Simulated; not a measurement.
**LiHO: consecutive steps of a trajectory**

The calculation used DFT PBE+D3(BJ), scalar-relativistic, plane waves, PAW. Settings: plane waves to 420 eV, k-mesh 2×2×2 (shifted by 0.5, 0.5, 0.5 steps), Fermi–Dirac smearing 0.039 eV. The mesh is coarse. No spin polarisation.

18 atoms, starting at 1.01 times the perfect crystal's volume (space group Aem2, the cell as given, not relaxed at this level); Nosé–Hoover thermostat at 450 K, fixed cell; 140 steps of 0.5 fs. The run is short and not equilibrated.

Positions in Å, velocities in 0.01 Å/fs, forces in eV/Å; dE is the potential energy from the first frame shown.

```xyz
18
Lattice="0.0000 4.9522 0.0000 4.2937 -2.4761 -2.4722 -4.2937 0.0000 -4.9444" Properties=species:S:1:pos:R:3:v100:R:3:forces:R:3 pbc="T T T" time_fs=23.50 dE_eV=0.0000 T_K=179
Li    2.0528   -0.0734   -2.7773   -0.7590    0.0685   -0.0086    0.2025    0.0221    0.2157
Li   -2.0238    2.6055   -5.2358    0.2226   -0.5983    0.1590   -0.2218   -0.5289    0.3053
Li   -2.0845   -0.0074   -2.7710   -0.2150   -0.1719   -0.3936   -0.4438   -0.0051   -0.0640
Li   -2.0358    0.0089   -5.1826   -0.2592    0.6480    0.1386   -0.6237    0.1857    0.0865
Li   -2.1261    2.5067   -2.8911   -0.2374   -0.1849    0.1535   -0.1459   -0.2518    0.4915
Li    2.0730    2.3955   -2.7442   -0.7268   -0.4843    0.2872    0.1552    0.1822    0.2644
H     0.4071    3.5213   -1.1037   -1.4503   -0.1083   -1.0902    1.3215    0.3623   -0.6284
H     0.1491   -1.1953   -6.3340    0.2131    0.2998    2.2251    0.1185   -0.0322   -0.0013
H     0.3876    1.0350   -3.8885    1.3064   -1.6721    1.2051   -0.4202    0.0107   -0.0942
H    -0.3405    1.2521   -6.1047   -0.3110   -0.0550   -0.2720    0.4161    0.0206   -0.1962
H    -0.1942    3.6049   -3.9013    0.9967    2.2156    0.8148   -0.4690    0.1499   -0.0887
H    -0.4510    1.0724   -1.3596    0.0754    1.0930   -4.4283   -0.2952    0.1535   -0.1127
O     1.3423    3.6900   -1.4261    0.2319    0.0686    0.1539   -1.5629   -0.0045    0.0904
O    -3.1897    1.2535   -4.0115   -0.3239    0.0536   -0.2489    0.9026    0.0506    0.0310
O     1.3264    1.2122   -3.9962    0.1328   -0.1027   -0.2856    0.2448   -0.0482   -0.1226
O    -1.2909    1.2719   -6.2512    0.3166    0.1308    0.3084   -0.0627   -0.0990   -0.9126
O    -1.1489    3.7840   -4.0080    0.5469    0.1127   -0.0813    0.2150   -0.2539    0.2899
O    -1.3950    1.2044   -1.5805   -0.1000   -0.0611    0.1051    0.6688    0.0861    0.4460
18
Lattice="0.0000 4.9522 0.0000 4.2937 -2.4761 -2.4722 -4.2937 0.0000 -4.9444" Properties=species:S:1:pos:R:3:v100:R:3:forces:R:3 pbc="T T T" time_fs=24.00 dE_eV=0.0076 T_K=175
Li    2.0490   -0.0730   -2.7773   -0.7439    0.0694    0.0065    0.2428    0.0032    0.2206
Li   -2.0227    2.6024   -5.2349    0.2071   -0.6342    0.1805   -0.2295   -0.4953    0.3100
Li   -2.0856   -0.0083   -2.7730   -0.2462   -0.1720   -0.3979   -0.4481    0.0055   -0.0538
Li   -2.0372    0.0122   -5.1819   -0.3028    0.6605    0.1448   -0.6261    0.1632    0.0886
Li   -2.1273    2.5057   -2.8902   -0.2474   -0.2025    0.1872   -0.1358   -0.2507    0.4777
Li    2.0694    2.3931   -2.7428   -0.7152   -0.4712    0.3056    0.1901    0.2029    0.2608
H     0.4014    3.5212   -1.1099   -0.7815    0.0714   -1.3963    1.4757    0.3889   -0.6480
H     0.1503   -1.1938   -6.3228    0.2607    0.2840    2.2234    0.0799   -0.0341   -0.0108
H     0.3936    1.0267   -3.8826    1.0680   -1.6717    1.1603   -0.5788   -0.0054   -0.0955
H    -0.3416    1.2519   -6.1063   -0.0764   -0.0456   -0.3616    0.5646    0.0185   -0.1776
H    -0.1898    3.6161   -3.8973    0.7680    2.2834    0.7709   -0.4887    0.1283   -0.0967
H    -0.4510    1.0781   -1.3819   -0.0158    1.1579   -4.4621   -0.0860    0.1154   -0.0183
O     1.3433    3.6903   -1.4254    0.1825    0.0681    0.1571   -1.7205   -0.0372    0.1148
O    -3.1913    1.2537   -4.0128   -0.2962    0.0552   -0.2480    0.9500    0.0542    0.0379
O     1.3271    1.2116   -3.9977    0.1423   -0.1039   -0.2894    0.3781   -0.0270   -0.1230
O    -1.2893    1.2726   -6.2498    0.3124    0.1278    0.2806   -0.2233   -0.1047   -0.9387
O    -1.1461    3.7845   -4.0084    0.5537    0.1053   -0.0725    0.2163   -0.2393    0.2975
O    -1.3955    1.2041   -1.5799   -0.0833   -0.0582    0.1172    0.4392    0.1137    0.3545
18
Lattice="0.0000 4.9522 0.0000 4.2937 -2.4761 -2.4722 -4.2937 0.0000 -4.9444" Properties=species:S:1:pos:R:3:v100:R:3:forces:R:3 pbc="T T T" time_fs=24.50 dE_eV=0.0097 T_K=175
Li    2.0454   -0.0727   -2.7772   -0.7260    0.0690    0.0220    0.2835   -0.0156    0.2253
Li   -2.0217    2.5992   -5.2340    0.1910   -0.6678    0.2022   -0.2358   -0.4609    0.3139
Li   -2.0869   -0.0092   -2.7750   -0.2776   -0.1714   -0.4015   -0.4518    0.0159   -0.0429
Li   -2.0388    0.0155   -5.1811   -0.3466    0.6714    0.1511   -0.6263    0.1406    0.0898
Li   -2.1286    2.5047   -2.8892   -0.2566   -0.2200    0.2201   -0.1258   -0.2489    0.4640
Li    2.0658    2.3908   -2.7412   -0.7012   -0.4566    0.3237    0.2250    0.2232    0.2563
H     0.3993    3.5220   -1.1177   -0.0732    0.2579   -1.7005    1.4856    0.3901   -0.6193
H     0.1517   -1.1924   -6.3117    0.2911    0.2675    2.2173    0.0462   -0.0358   -0.0202
H     0.3983    1.0183   -3.8769    0.7715   -1.6762    1.1133   -0.6623   -0.0091   -0.1038
H    -0.3413    1.2517   -6.1083    0.2135   -0.0371   -0.4448    0.6465    0.0173   -0.1692
H    -0.1866    3.6277   -3.8936    0.5420    2.3390    0.7246   -0.4574    0.0984   -0.0986
H    -0.4511    1.0840   -1.4042   -0.0065    1.2054   -4.4533    0.1251    0.0800    0.0655
O     1.3441    3.6907   -1.4246    0.1305    0.0668    0.1603   -1.7356   -0.0450    0.0920
O    -3.1927    1.2540   -4.0140   -0.2670    0.0569   -0.2469    0.9916    0.0577    0.0445
O     1.3278    1.2111   -3.9991    0.1547   -0.1047   -0.2932    0.4368   -0.0181   -0.1161
O    -1.2877    1.2732   -6.2484    0.3044    0.1247    0.2523   -0.3197   -0.1116   -0.9525
O    -1.1433    3.7850   -4.0087    0.5598    0.0985   -0.0635    0.1669   -0.2161    0.2989
O    -1.3959    1.2038   -1.5793   -0.0736   -0.0544    0.1267    0.2074    0.1379    0.2724
18
Lattice="0.0000 4.9522 0.0000 4.2937 -2.4761 -2.4722 -4.2937 0.0000 -4.9444" Properties=species:S:1:pos:R:3:v100:R:3:forces:R:3 pbc="T T T" time_fs=25.00 dE_eV=0.0051 T_K=177
Li    2.0418   -0.0723   -2.7771   -0.7053    0.0674    0.0379    0.3244   -0.0340    0.2300
Li   -2.0208    2.5958   -5.2329    0.1745   -0.6990    0.2243   -0.2409   -0.4257    0.3169
Li   -2.0884   -0.0100   -2.7770   -0.3093   -0.1700   -0.4043   -0.4547    0.0263   -0.0312
Li   -2.0407    0.0189   -5.1804   -0.3902    0.6808    0.1574   -0.6241    0.1180    0.0898
Li   -2.1299    2.5035   -2.8880   -0.2651   -0.2373    0.2520   -0.1158   -0.2465    0.4505
Li    2.0623    2.3885   -2.7395   -0.6847   -0.4407    0.3415    0.2600    0.2429    0.2509
H     0.4007    3.5238   -1.1269    0.6057    0.4391   -1.9805    1.3506    0.3662   -0.5464
H     0.1532   -1.1911   -6.3007    0.3074    0.2501    2.2065    0.0212   -0.0375   -0.0302
H     0.4013    1.0099   -3.8715    0.4556   -1.6784    1.0598   -0.6596    0.0038   -0.1221
H    -0.3395    1.2515   -6.1107    0.5234   -0.0287   -0.5268    0.6478    0.0176   -0.1721
H    -0.1844    3.6395   -3.8901    0.3422    2.3788    0.6788   -0.3785    0.0622   -0.0941
H    -0.4510    1.0901   -1.4264    0.0971    1.2374   -4.4082    0.3077    0.0511    0.1337
O     1.3446    3.6910   -1.4238    0.0801    0.0658    0.1622   -1.6077   -0.0282    0.0259
O    -3.1940    1.2543   -4.0153   -0.2368    0.0587   -0.2456    1.0236    0.0609    0.0514
O     1.3286    1.2106   -4.0006    0.1676   -0.1054   -0.2966    0.4102   -0.0259   -0.0986
O    -1.2862    1.2738   -6.2472    0.2947    0.1212    0.2237   -0.3379   -0.1200   -0.9528
O    -1.1405    3.7855   -4.0090    0.5637    0.0925   -0.0546    0.0701   -0.1864    0.2937
O    -1.3962    1.2036   -1.5787   -0.0705   -0.0500    0.1340    0.0036    0.1551    0.2049
18
Lattice="0.0000 4.9522 0.0000 4.2937 -2.4761 -2.4722 -4.2937 0.0000 -4.9444" Properties=species:S:1:pos:R:3:v100:R:3:forces:R:3 pbc="T T T" time_fs=25.50 dE_eV=-0.0040 T_K=181
Li    2.0383   -0.0720   -2.7769   -0.6817    0.0644    0.0540    0.3654   -0.0517    0.2342
Li   -2.0200    2.5922   -5.2317    0.1578   -0.7278    0.2465   -0.2448   -0.3896    0.3191
Li   -2.0900   -0.0109   -2.7790   -0.3411   -0.1679   -0.4063   -0.4565    0.0363   -0.0189
Li   -2.0427    0.0223   -5.1796   -0.4337    0.6886    0.1637   -0.6196    0.0950    0.0887
Li   -2.1312    2.5023   -2.8867   -0.2730   -0.2545    0.2830   -0.1056   -0.2432    0.4373
Li    2.0590    2.3864   -2.7378   -0.6659   -0.4234    0.3590    0.2948    0.2620    0.2445
H     0.4053    3.5264   -1.1375    1.1856    0.6031   -2.2160    1.0706    0.3177   -0.4329
H     0.1547   -1.1899   -6.2897    0.3145    0.2319    2.1905    0.0077   -0.0392   -0.0420
H     0.4028    1.0015   -3.8663    0.1606   -1.6702    0.9949   -0.5739    0.0348   -0.1519
H    -0.3361    1.2514   -6.1136    0.8147   -0.0199   -0.6127    0.5680    0.0196   -0.1856
H    -0.1831    3.6515   -3.8868    0.1897    2.4004    0.6366   -0.2594    0.0225   -0.0839
H    -0.4502    1.0964   -1.4483    0.2746    1.2579   -4.3347    0.4336    0.0313    0.1843
O     1.3449    3.6913   -1.4230    0.0358    0.0656    0.1615   -1.3365    0.0128   -0.0795
O    -3.1951    1.2546   -4.0165   -0.2058    0.0607   -0.2440    1.0430    0.0642    0.0596
O     1.3295    1.2101   -4.0021    0.1784   -0.1066   -0.2993    0.3016   -0.0518   -0.0693
O    -1.2848    1.2744   -6.2462    0.2856    0.1175    0.1952   -0.2775   -0.1302   -0.9406
O    -1.1377    3.7860   -4.0093    0.5641    0.0874   -0.0460   -0.0668   -0.1530    0.2824
O    -1.3966    1.2033   -1.5780   -0.0726   -0.0452    0.1395   -0.1440    0.1625    0.1542
18
Lattice="0.0000 4.9522 0.0000 4.2937 -2.4761 -2.4722 -4.2937 0.0000 -4.9444" Properties=species:S:1:pos:R:3:v100:R:3:forces:R:3 pbc="T T T" time_fs=26.00 dE_eV=-0.0132 T_K=185
Li    2.0350   -0.0717   -2.7766   -0.6553    0.0603    0.0705    0.4060   -0.0683    0.2380
Li   -2.0192    2.5885   -5.2305    0.1407   -0.7541    0.2689   -0.2477   -0.3528    0.3205
Li   -2.0918   -0.0117   -2.7811   -0.3731   -0.1652   -0.4074   -0.4570    0.0459   -0.0060
Li   -2.0450    0.0258   -5.1787   -0.4768    0.6948    0.1699   -0.6129    0.0720    0.0866
Li   -2.1326    2.5010   -2.8852   -0.2801   -0.2714    0.3131   -0.0952   -0.2392    0.4242
Li    2.0557    2.3843   -2.7359   -0.6446   -0.4048    0.3759    0.3293    0.2799    0.2372
H     0.4125    3.5298   -1.1491    1.5989    0.7385   -2.3894    0.6530    0.2465   -0.2855
H     0.1563   -1.1888   -6.2787    0.3181    0.2128    2.1684    0.0068   -0.0410   -0.0560
H     0.4030    0.9932   -3.8615   -0.0776   -1.6432    0.9132   -0.4215    0.0820   -0.1920
H    -0.3313    1.2513   -6.1169    1.0514   -0.0097   -0.7071    0.4185    0.0230   -0.2069
H    -0.1825    3.6635   -3.8837    0.1006    2.4030    0.6004   -0.1134   -0.0176   -0.0690
H    -0.4483    1.1027   -1.4698    0.4937    1.2714   -4.2409    0.4808    0.0218    0.2186
O     1.3450    3.6916   -1.4221    0.0016    0.0670    0.1571   -0.9291    0.0760   -0.2174
O    -3.1960    1.2549   -4.0177   -0.1744    0.0627   -0.2422    1.0487    0.0675    0.0699
O     1.3304    1.2095   -4.0036    0.1850   -0.1089   -0.3010    0.1273   -0.0939   -0.0288
O    -1.2834    1.2750   -6.2453    0.2793    0.1135    0.1673   -0.1495   -0.1421   -0.9187
O    -1.1349    3.7864   -4.0095    0.5600    0.0834   -0.0377   -0.2306   -0.1190    0.2662
O    -1.3969    1.2031   -1.5773   -0.0781   -0.0404    0.1437   -0.2137    0.1593    0.1189
18
Lattice="0.0000 4.9522 0.0000 4.2937 -2.4761 -2.4722 -4.2937 0.0000 -4.9444" Properties=species:S:1:pos:R:3:v100:R:3:forces:R:3 pbc="T T T" time_fs=26.50 dE_eV=-0.0165 T_K=187
Li    2.0318   -0.0714   -2.7762   -0.6261    0.0550    0.0872    0.4461   -0.0838    0.2413
Li   -2.0185    2.5846   -5.2290    0.1235   -0.7777    0.2914   -0.2500   -0.3152    0.3213
Li   -2.0938   -0.0125   -2.7831   -0.4051   -0.1618   -0.4076   -0.4559    0.0551    0.0075
Li   -2.0475    0.0293   -5.1779   -0.5194    0.6995    0.1759   -0.6042    0.0489    0.0835
Li   -2.1340    2.4996   -2.8836   -0.2866   -0.2880    0.3424   -0.0844   -0.2344    0.4112
Li    2.0525    2.3823   -2.7340   -0.6209   -0.3850    0.3924    0.3631    0.2968    0.2289
H     0.4213    3.5338   -1.1614    1.7850    0.8356   -2.4867    0.1201    0.1572   -0.1147
H     0.1579   -1.1878   -6.2680    0.3242    0.1928    2.1390    0.0175   -0.0430   -0.0725
H     0.4021    0.9851   -3.8572   -0.2332   -1.5910    0.8105   -0.2283    0.1405   -0.2393
H    -0.3256    1.2513   -6.1206    1.2054    0.0024   -0.8125    0.2221    0.0276   -0.2319
H    -0.1821    3.6755   -3.8808    0.0836    2.3871    0.5719    0.0424   -0.0551   -0.0515
H    -0.4452    1.1091   -1.4907    0.7143    1.2826   -4.1335    0.4396    0.0218    0.2409
O     1.3449    3.6920   -1.4214   -0.0185    0.0705    0.1482   -0.4070    0.1567   -0.3775
O    -3.1968    1.2552   -4.0189   -0.1429    0.0648   -0.2401    1.0415    0.0708    0.0826
O     1.3313    1.2090   -4.0051    0.1857   -0.1126   -0.3013   -0.0869   -0.1473    0.0199
O    -1.2820    1.2756   -6.2445    0.2776    0.1091    0.1401    0.0237   -0.1553   -0.8915
O    -1.1321    3.7868   -4.0097    0.5507    0.0803   -0.0300   -0.4042   -0.0875    0.2471
O    -1.3973    1.2029   -1.5766   -0.0843   -0.0358    0.1470   -0.1954    0.1461    0.0950
```

Task: What is the next frame?

Result:
```xyz
18
Lattice="0.0000 4.9522 0.0000 4.2937 -2.4761 -2.4722 -4.2937 0.0000 -4.9444" Properties=species:S:1:pos:R:3:v100:R:3:forces:R:3 pbc="T T T" time_fs=27.00 dE_eV=-0.0101 T_K=184
Li    2.0287   -0.0711   -2.7757   -0.5942    0.0488    0.1041    0.4850   -0.0977    0.2437
Li   -2.0180    2.5807   -5.2275    0.1061   -0.7988    0.3139   -0.2522   -0.2770    0.3213
Li   -2.0959   -0.0133   -2.7851   -0.4369   -0.1577   -0.4068   -0.4532    0.0637    0.0212
Li   -2.0502    0.0328   -5.1770   -0.5614    0.7025    0.1817   -0.5939    0.0257    0.0795
Li   -2.1355    2.4981   -2.8818   -0.2922   -0.3043    0.3707   -0.0732   -0.2287    0.3982
Li    2.0495    2.3804   -2.7320   -0.5949   -0.3641    0.4082    0.3958    0.3121    0.2198
H     0.4304    3.5381   -1.1739    1.6995    0.8878   -2.5006   -0.4819    0.0586    0.0631
H     0.1596   -1.1869   -6.2574    0.3377    0.1719    2.1011    0.0381   -0.0450   -0.0914
H     0.4006    0.9773   -3.8534   -0.2934   -1.5095    0.6844   -0.0229    0.2041   -0.2897
H    -0.3193    1.2513   -6.1250    1.2607    0.0168   -0.9299    0.0058    0.0325   -0.2565
H    -0.1817    3.6874   -3.8780    0.1389    2.3546    0.5518    0.1883   -0.0873   -0.0340
H    -0.4411    1.1155   -1.5111    0.8959    1.2956   -4.0169    0.3170    0.0288    0.2574
O     1.3448    3.6923   -1.4207   -0.0219    0.0766    0.1344    0.1845    0.2463   -0.5434
O    -3.1975    1.2556   -4.0201   -0.1119    0.0670   -0.2375    1.0233    0.0740    0.0980
O     1.3323    1.2084   -4.0066    0.1798   -0.1180   -0.3001   -0.3122   -0.2055    0.0725
O    -1.2806    1.2761   -6.2439    0.2814    0.1043    0.1137    0.2159   -0.1691   -0.8637
O    -1.1294    3.7872   -4.0098    0.5364    0.0781   -0.0229   -0.5682   -0.0611    0.2276
O    -1.3978    1.2027   -1.5758   -0.0887   -0.0318    0.1497   -0.0961    0.1258    0.0765
```

Wall times with 18 atoms in the input: PBE+D3(BJ) single point, 0.85 s; PBE+D3(BJ) dynamics run, 59 s. They ran on 4 threads (processor not recorded). Launch command: `dft run input.yaml --threads 4 --pin off --max-ram 5120MiB --backend cpu --events-out ev --progress --plain --runs-dir out`. This isn't a like-for-like benchmark. The program was a development build.
